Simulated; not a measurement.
# ScS (Fm-3m): notebook

Aim: see how the results for ScS move with the level of theory and the settings. Levels: BLYP, r2SCAN. Tasks: band structure.

All numbers are computed with an electronic-structure code; they aren't measurements. Logs are shortened: lines on timing, memory, paths and dates and some standing lists are left out, and cuts for length are marked.

## 1. The structure

Symmetry: Fm-3m, No. 225, cubic system. Conventional cell: a = 5.166 Å, b = 5.166 Å, c = 5.166 Å, α = 90.00°, β = 90.00°, γ = 90.00°. Sc (site symmetry m-3m) is surrounded by 6 S at 2.58 Å. Around S (site symmetry m-3m) lie 6 Sc at 2.58 Å.

## 2. Band structure, BLYP

Input file input.yaml:

```yaml
crystal:
  lattice:
    - [0.0, 2.583, 2.583]
    - [2.583, 0.0, 2.583]
    - [2.583, 2.583, 0.0]
  atoms:
    - { symbol: Sc, position: [0.5, 0.5, 0.5] }
    - { symbol: S, position: [0.0, 0.0, 0.0] }
hamiltonian:
  xc: blyp
  pseudopotentials: { kind: paw }
kpoints:
  mp_grid: { grid: [9, 9, 9] }
  band_path:
    path:
      - [[0.0, 0.0, 0.0], [0.5, 0.0, 0.5], [0.5, 0.25, 0.75], [0.375, 0.375, 0.75], [0.0, 0.0, 0.0], [0.5, 0.5, 0.5], [0.625, 0.25, 0.625], [0.5, 0.25, 0.75], [0.5, 0.5, 0.5], [0.375, 0.375, 0.75]]
      - [[0.625, 0.25, 0.625], [0.5, 0.0, 0.5]]
    npoints: 14
scf:
  occupations: { method: fermi_dirac, width: 0.05 }
  n_extra_bands: 6
output:
  forces: true
  stress: true
  eigenvalues: true
  fatbands: false
```

Potentials or basis: built-in PAW.

Launch:

```console
> dft run input.yaml --threads 2 --pin off --max-ram 5632MiB --backend cpu --events-out ev --progress --plain --runs-dir out
```

The program printed:

```text
Warning: RAYON_NUM_THREADS=2 ignored (pool sized by the plan → 2); use --threads N
scf.n_extra_bands = 6 over 9 filled bands (N_el = 17.0): the run solves 15 bands
Engine: dft, aarch64-unknown-linux-gnu
Pseudopotentials: kind: paw
Pseudopotential: Sc, paw, valence charge 11, recommended cutoff 420 eV (normal), Sc.paw
Pseudopotential: S, paw, valence charge 6, recommended cutoff 420 eV (normal), S.paw
Functional definition: BLYP
  parameter beta = 0.0042
  parameter a = 0.04918
  parameter b = 0.132
  parameter c = 0.2533
  parameter d = 0.349
  exchange = b88_x(beta = beta)
  correlation = lyp_c(a = a, b = b, c = c, d = d)
Crystal: 2 atoms, lattice volume = 34.467 Å³
Basis set: ecut = 420 eV, 645 PW (Γ), exchange–correlation on 50×50×50 points (8 copies of the dense FFT grid, shifted against one another)
Bands: 15, of which v1, the nominal top of the filled ones, is band 9 counted from 1 (8 counted from 0)
Symmetry: 48 space group operations
Space group: Fm-3m (ITA 225), of the structure as read, at distance tolerance 3.3e-5 Å
k-points: 35 of 729
Non-local potential: Sc, projectors of the file, l = 0: 3, l = 1: 2, l = 2: 3, l = 3: 1
Non-local potential: S, projectors of the file, l = 0: 2, l = 1: 2, l = 2: 2
PAW form: soft (Blöchl's): semilocal exchange-correlation on the pseudo side does not see the compensation charge
PAW frozen core: Sc, regenerated for the run's functional, and the local potential with it (the file was generated under x = pbe(κ = 0.804, μ = 0.2195149727645171), c = pbe(β = 0.06672455060314922))
PAW frozen core: S, regenerated for the run's functional, and the local potential with it (the file was generated under x = pbe(κ = 0.804, μ = 0.2195149727645171), c = pbe(β = 0.06672455060314922))
PAW one-centre angular grid: Sc, 590 points (default); XC on 64 Gauss nodes
PAW one-centre angular grid: S, 110 points (default); XC on 64 Gauss nodes
Initial density: superposition of atomic densities (neutral atoms: chi_scale 0, normalization atom), corrected by the library's trained network
Initial wavefunctions: pseudopotential atomic-orbital guess
Functional: x = b88, c = lyp
SCF iter   1: F=—  HF=-3052.149103 eV  |F-HF|=—  |Δ(HF+E_count)|=         —  Δρ=1.03e-2  dr2=4.51e-2  ethr=1.77e-3  ⟨swp⟩=5.7  Hψ=2792  notcnv=0
preconditioner: auto → none  [metal: Δε(μ)=0.071 eV  Ē_g=10.079 eV  σ=0.050 eV  W_gap=0.33  n_scr=8 (ndim 8)  ℏωp=19.0 eV  f_vac=0.000  D(μ)=1.12/eV (n_scr^D=8)  sad-step TF]
SCF iter   2: F=—  HF=-3052.136716 eV  |F-HF|=—  |Δ(HF+E_count)|=   1.24e-2  Δρ=5.34e-3  dr2=1.36e-2  ethr=2.65e-4  ⟨swp⟩=2.0  Hψ=977  notcnv=0  defer=29
SCF iter   3: F=—  HF=-3052.132498 eV  |F-HF|=—  |Δ(HF+E_count)|=   4.22e-3  Δρ=7.12e-4  dr2=2.59e-4  ethr=8.02e-5  ⟨swp⟩=2.0  Hψ=843  notcnv=0  defer=29
SCF iter   4: F=—  HF=-3052.132480 eV  |F-HF|=—  |Δ(HF+E_count)|=   1.84e-5  Δρ=1.23e-4  dr2=4.20e-6  ethr=1.52e-6  ⟨swp⟩=2.6  Hψ=746  notcnv=0  defer=29
SCF iter   5: F=—  HF=-3052.132487 eV  |F-HF|=—  |Δ(HF+E_count)|=   7.42e-6  Δρ=2.33e-5  dr2=2.24e-7  ethr=2.47e-8  ⟨swp⟩=2.2  Hψ=781  notcnv=0  defer=29
SCF iter   6: F=-3052.132487 eV  HF=-3052.132487 eV  |F-HF|=4.87e-10  |Δ(HF+E_count)|=   5.50e-8  Δρ=2.84e-6  dr2=2.61e-9  ethr=5.88e-10  ⟨swp⟩=6.8  Hψ=1916  notcnv=0
SCF 1 converged in 6 iterations: F = -3052.132487 eV  dr2 = 2.61e-9
NSCF: frozen V_eff on 142 k-points
SCF converged after 6 iterations
Free energy (F): -3052.132487 eV
Harris-Foulkes:  -3052.132487 eV  (|F-HF|=4.87e-10)
Internal energy: -3052.123899 eV  (E = F + TS)
E sigma→0 (E₀):  -3052.128193 eV
Entropy (-TS):   -0.008588 eV (-4.294 meV/atom)
Fermi energy:    12.932031 eV
--- Per-component energies (eV) ---
  E_band       = -116.728826
  E_kinetic    = 376.070666
  E_local      = -863.187683  (includes V_loc(G=0)·N_el)
  E_nonlocal   = 112.398425
  E_hartree    = 298.391527
  E_xc         = -202.256509
  E_vxc        = -216.873009  (∫ρ·V_xc dr)
  E_paw        = -1569.886700  (= ΣΔE_a)
  E_vpaw       = -121.919930  (= ΣTr[D̂ρ^β])
  E_aug_tail   = 0.000013  (compensation charges beyond the density's cutoff)
  E_ewald      = -1203.688952
  E_core_change = 0.035315  (= ΣΔE_core)
  E_smearing   = -0.008588  (= −TS)
  E_closure    = 0.000000  (closes the sum)
  Σ components = -3052.132487   (vs F -3052.132487, Δ=0.00e0)
--- Forces (eV/Å), atoms counted from 1 ---
  atom   1  Sc     0.00000000    -0.00000000     0.00000000
  atom   2  S     -0.00000000     0.00000000     0.00000000
  max |Σ_I F_I| component: 3.49e-29 eV/Å
--- Stress (GPa, compression-positive) ---
        8.286081       0.000000      -0.000000
        0.000000       8.286081       0.000000
        0.000000       0.000000       8.286081
  P = ⅓ Tr σ = 8.2861 GPa (82.861 kbar)
--- Band table (eV; the first three rows and the last of 35) ---
  k-point 0: bands = ["-37.3798", "-16.0578", "-16.0578", "-16.0578", "-2.6699", "9.8895", "9.8895", "9.8895", "12.6017", "12.6017", "12.6017", "13.0704", "13.0704", "15.8285", "22.1078"]
  k-point 1: bands = ["-37.3778", "-16.0811", "-16.0598", "-16.0598", "-2.5347", "9.1118", "9.4889", "9.4889", "12.8074", "12.8074", "12.8400", "13.6261", "13.6261", "16.4544", "21.6271"]
  k-point 2: bands = ["-37.3727", "-16.1393", "-16.0649", "-16.0649", "-2.1684", "7.6780", "8.7899", "8.7899", "13.2122", "13.2947", "13.2947", "14.8510", "14.8510", "17.5277", "20.8831"]
  k-point 34: bands = ["-37.3574", "-16.1784", "-16.1543", "-16.1190", "-1.3819", "6.8819", "7.3902", "7.6763", "13.3483", "14.0582", "14.8498", "15.1107", "15.4114", "19.6174", "20.1959"]
```

It took 1.3 s on 2 threads of Arm Neoverse V2, shared host; peak memory 0.29 GiB.

Results:

* Free energy: -3052.1325 eV
* Pressure: 8.3 GPa
* Band gap on the k mesh: none (metal or under the smearing width)

Levels at the corners of the path, in eV from the Fermi level:
| point | band 4 | band 5 | band 6 | band 7 | band 8 | band 9 | band 10 | band 11 | band 12 | band 13 |
| --- | --- | --- | --- | --- | --- | --- | --- | --- | --- | --- |
| Γ | -28.99 | -15.60 | -3.04 | -3.04 | -3.04 | -0.33 | -0.33 | -0.33 | 0.14 | 0.14 |
| X | -29.05 | -14.51 | -6.32 | -4.24 | -4.24 | -2.10 | 0.97 | 2.19 | 2.19 | 2.66 |
| W | -29.06 | -14.31 | -5.72 | -5.72 | -5.43 | 0.77 | 0.77 | 1.92 | 2.19 | 2.26 |
| K | -29.04 | -14.34 | -6.04 | -5.85 | -4.71 | -0.44 | 1.87 | 2.05 | 2.36 | 2.36 |
| Γ | -28.99 | -15.60 | -3.04 | -3.04 | -3.04 | -0.33 | -0.33 | -0.33 | 0.14 | 0.14 |
| L | -29.01 | -14.22 | -7.45 | -5.05 | -5.05 | 1.67 | 1.67 | 1.95 | 2.65 | 4.51 |
| U | -29.04 | -14.34 | -6.04 | -5.85 | -4.71 | -0.44 | 1.87 | 2.05 | 2.36 | 2.36 |
| W | -29.06 | -14.31 | -5.72 | -5.72 | -5.43 | 0.77 | 0.77 | 1.92 | 2.19 | 2.26 |
| L | -29.01 | -14.22 | -7.45 | -5.05 | -5.05 | 1.67 | 1.67 | 1.95 | 2.65 | 4.51 |
| K | -29.04 | -14.34 | -6.04 | -5.85 | -4.71 | -0.44 | 1.87 | 2.05 | 2.36 | 2.36 |
| U | -29.04 | -14.34 | -6.04 | -5.85 | -4.71 | -0.44 | 1.87 | 2.05 | 2.36 | 2.36 |
| X | -29.05 | -14.51 | -6.32 | -4.24 | -4.24 | -2.10 | 0.97 | 2.19 | 2.19 | 2.66 |

Caveat: the PAW data sets come from PBE, with cores solved anew for the run's functional, which leaves a small shift of forces and pressure.

## 3. Band structure, r2SCAN

input.yaml: that of step 2 with these lines changed.

```diff
@@ -9,3 +9,3 @@
 hamiltonian:
-  xc: blyp
+  xc: r2scan
   pseudopotentials: { kind: paw }
@@ -25,2 +25,6 @@
   eigenvalues: true
-  fatbands: false
+  fatbands: true
+  write_density: true
+  write_potential: true
+  elf: true
+  volumetric_format: npy
```

Potentials or basis: built-in PAW.

Launch:

```console
> dft run input.yaml --threads 2 --pin off --max-ram 5632MiB --backend cpu --events-out ev --progress --plain --runs-dir out
```

The program printed:

```text
Warning: RAYON_NUM_THREADS=2 ignored (pool sized by the plan → 2); use --threads N
scf.n_extra_bands = 6 over 9 filled bands (N_el = 17.0): the run solves 15 bands
[... 2 set-up lines as earlier in the session ...]
Pseudopotential: Sc, paw, valence charge 11, recommended cutoff 500 eV (meta_gga), Sc.paw
Pseudopotential: S, paw, valence charge 6, recommended cutoff 500 eV (meta_gga), S.paw
Functional definition: r2SCAN
  parameter k0 = 0.174
  parameter k1 = 0.065
  parameter a1 = 4.9479
  exchange = r2scan_x(k0 = k0, k1 = k1, a1 = a1)
  correlation = r2scan_c
Crystal: 2 atoms, lattice volume = 34.467 Å³
Basis set: ecut = 500 eV, 893 PW (Γ), exchange–correlation on 108×108×108 points (64 copies of the dense FFT grid, shifted against one another)
Bands: 15, of which v1, the nominal top of the filled ones, is band 9 counted from 1 (8 counted from 0)
[... 2 set-up lines as earlier in the session ...]
k-points: 35 of 729
[... 3 set-up lines as earlier in the session ...]
PAW frozen core: Sc, regenerated for the run's functional (the file was generated under x = pbe(κ = 0.804, μ = 0.2195149727645171), c = pbe(β = 0.06672455060314922))
PAW frozen core: S, regenerated for the run's functional (the file was generated under x = pbe(κ = 0.804, μ = 0.2195149727645171), c = pbe(β = 0.06672455060314922))
PAW one-centre angular grid: Sc, 590 points (default); XC on 160 Gauss nodes
PAW one-centre angular grid: S, 302 points (default); XC on 160 Gauss nodes
[... 2 set-up lines as earlier in the session ...]
Functional: x = r2scan, c = r2scan; τ floored in thin density (d = 2e-4 eV/Å³)
SCF iter   1: F=—  HF=-3050.578654 eV  |F-HF|=—  |Δ(HF+E_count)|=         —  Δρ=9.05e-3  dr2=2.56e-2  dr2_τ=1.56e-2  ethr=1.77e-3  ⟨swp⟩=5.3  Hψ=2909  notcnv=0
preconditioner: auto → none  [metal: Δε(μ)=0.106 eV  Ē_g=10.902 eV  σ=0.050 eV  W_gap=0.44  n_scr=8 (ndim 8)  ℏωp=19.0 eV  f_vac=0.000  D(μ)=1.09/eV (n_scr^D=8)  sad-step TF]
SCF iter   2: F=—  HF=-3050.645221 eV  |F-HF|=—  |Δ(HF+E_count)|=   6.66e-2  Δρ=4.50e-3  dr2=6.62e-3  dr2_τ=1.86e-4  ethr=1.51e-4  ⟨swp⟩=2.0  Hψ=1158  notcnv=0  defer=32
SCF iter   3: F=—  HF=-3050.645010 eV  |F-HF|=—  |Δ(HF+E_count)|=   2.11e-4  Δρ=1.44e-3  dr2=9.23e-4  dr2_τ=8.08e-5  ethr=3.90e-5  ⟨swp⟩=2.9  Hψ=938  notcnv=0  defer=32
SCF iter   4: F=—  HF=-3050.644804 eV  |F-HF|=—  |Δ(HF+E_count)|=   2.06e-4  Δρ=3.63e-4  dr2=3.45e-5  dr2_τ=5.64e-6  ethr=5.43e-6  ⟨swp⟩=2.0  Hψ=646  notcnv=0  defer=32
SCF iter   5: F=—  HF=-3050.644817 eV  |F-HF|=—  |Δ(HF+E_count)|=   1.34e-5  Δρ=1.20e-4  dr2=4.06e-6  dr2_τ=1.92e-7  ethr=2.03e-7  ⟨swp⟩=2.0  Hψ=565  notcnv=0  defer=32
SCF iter   6: F=—  HF=-3050.644819 eV  |F-HF|=—  |Δ(HF+E_count)|=   1.87e-6  Δρ=2.67e-5  dr2=2.83e-7  dr2_τ=8.08e-9  ethr=2.39e-8  ⟨swp⟩=2.6  Hψ=742  notcnv=0  defer=32
SCF iter   7: F=-3050.644819 eV  HF=-3050.644819 eV  |F-HF|=6.46e-11  |Δ(HF+E_count)|=   3.89e-8  Δρ=1.74e-6  dr2=1.03e-9  dr2_τ=4.90e-11  ethr=5.88e-10  ⟨swp⟩=11.1  Hψ=3305  notcnv=0
SCF 1 converged in 7 iterations: F = -3050.644819 eV  dr2 = 1.03e-9
NSCF: frozen V_eff on 142 k-points
SCF converged after 7 iterations
Free energy (F): -3050.644819 eV
Harris-Foulkes:  -3050.644819 eV  (|F-HF|=6.46e-11)
Internal energy: -3050.636375 eV  (E = F + TS)
E sigma→0 (E₀):  -3050.640597 eV
Entropy (-TS):   -0.008445 eV (-4.222 meV/atom)
Fermi energy:    12.700405 eV
--- Per-component energies (eV) ---
  E_band       = -137.277140
  E_kinetic    = 374.206010
  E_local      = -855.293931  (includes V_loc(G=0)·N_el)
  E_nonlocal   = 109.668132
  E_hartree    = 294.202859
  E_xc         = -195.457312
  E_vxc        = -240.756683  (∫ρ·V_xc dr)
  E_paw        = -1573.924927  (= ΣΔE_a)
  E_vpaw       = -127.209733  (= ΣTr[D̂ρ^β])
  E_aug_tail   = 0.000006  (compensation charges beyond the density's cutoff)
  E_vtau       = 13.703015  (kinetic-family band-sum trace: ∫τ·v_τ [+ j·A + Jᵃ·Aᵃ] dr)
  E_ewald      = -1203.688952
  E_core_change = -0.348259  (= ΣΔE_core)
  E_smearing   = -0.008445  (= −TS)
  E_closure    = 0.000000  (closes the sum)
  Σ components = -3050.644819   (vs F -3050.644819, Δ=0.00e0)
--- Forces (eV/Å), atoms counted from 1 ---
  atom   1  Sc     0.00000000    -0.00000000    -0.00000000
  atom   2  S     -0.00000000     0.00000000     0.00000000
  max |Σ_I F_I| component: 3.66e-29 eV/Å
--- Stress (GPa, compression-positive) ---
        2.751204      -0.000000       0.000000
        0.000000       2.751204      -0.000000
       -0.000000      -0.000000       2.751204
  P = ⅓ Tr σ = 2.7512 GPa (27.512 kbar)
--- Band table (eV; the first three rows and the last of 35) ---
  k-point 0: bands = ["-39.8900", "-17.5185", "-17.5185", "-17.5185", "-3.8476", "9.2815", "9.2815", "9.2815", "12.3672", "12.3672", "12.3672", "12.9079", "12.9079", "15.8843", "21.8644"]
  k-point 1: bands = ["-39.8880", "-17.5428", "-17.5205", "-17.5205", "-3.7047", "8.4852", "8.8844", "8.8844", "12.5884", "12.5884", "12.6068", "13.4691", "13.4691", "16.5176", "21.4616"]
  k-point 2: bands = ["-39.8828", "-17.6033", "-17.5256", "-17.5256", "-3.3171", "6.9891", "8.1723", "8.1723", "12.9874", "13.1132", "13.1132", "14.7406", "14.7406", "17.5615", "20.8291"]
  k-point 34: bands = ["-39.8674", "-17.6423", "-17.6173", "-17.5814", "-2.4644", "6.1013", "6.6258", "6.9805", "13.1349", "13.9178", "14.7876", "15.0772", "15.4009", "19.7393", "20.1519"]
```

Run time: 3.6 s. Hardware: 2 threads of Arm Neoverse V2, shared host; peak memory 0.41 GiB.

Results:

* Free energy: -3050.6448 eV
* Pressure: 2.8 GPa
* Band gap on the k mesh: none (metal or under the smearing width)

Levels at the corners of the path, in eV from the Fermi level:
| point | band 4 | band 5 | band 6 | band 7 | band 8 | band 9 | band 10 | band 11 | band 12 | band 13 |
| --- | --- | --- | --- | --- | --- | --- | --- | --- | --- | --- |
| Γ | -30.22 | -16.55 | -3.42 | -3.42 | -3.42 | -0.33 | -0.33 | -0.33 | 0.21 | 0.21 |
| X | -30.28 | -15.36 | -6.92 | -4.71 | -4.71 | -2.26 | 1.11 | 2.39 | 2.39 | 2.90 |
| W | -30.29 | -15.16 | -6.26 | -6.26 | -5.89 | 0.82 | 0.82 | 2.08 | 2.39 | 2.49 |
| K | -30.27 | -15.19 | -6.61 | -6.36 | -5.15 | -0.49 | 2.04 | 2.23 | 2.52 | 2.58 |
| Γ | -30.22 | -16.55 | -3.42 | -3.42 | -3.42 | -0.33 | -0.33 | -0.33 | 0.21 | 0.21 |
| L | -30.24 | -15.08 | -8.03 | -5.47 | -5.47 | 1.85 | 1.85 | 2.13 | 2.54 | 4.80 |
| U | -30.27 | -15.19 | -6.61 | -6.36 | -5.15 | -0.49 | 2.04 | 2.23 | 2.52 | 2.58 |
| W | -30.29 | -15.16 | -6.26 | -6.26 | -5.89 | 0.82 | 0.82 | 2.08 | 2.39 | 2.49 |
| L | -30.24 | -15.08 | -8.03 | -5.47 | -5.47 | 1.85 | 1.85 | 2.13 | 2.54 | 4.80 |
| K | -30.27 | -15.19 | -6.61 | -6.36 | -5.15 | -0.49 | 2.04 | 2.23 | 2.52 | 2.58 |
| U | -30.27 | -15.19 | -6.61 | -6.36 | -5.15 | -0.49 | 2.04 | 2.23 | 2.52 | 2.58 |
| X | -30.28 | -15.36 | -6.92 | -4.71 | -4.71 | -2.26 | 1.11 | 2.39 | 2.39 | 2.90 |

Caveat: the PAW data sets come from PBE, with cores solved anew for the run's functional, which leaves a small shift of forces and pressure.
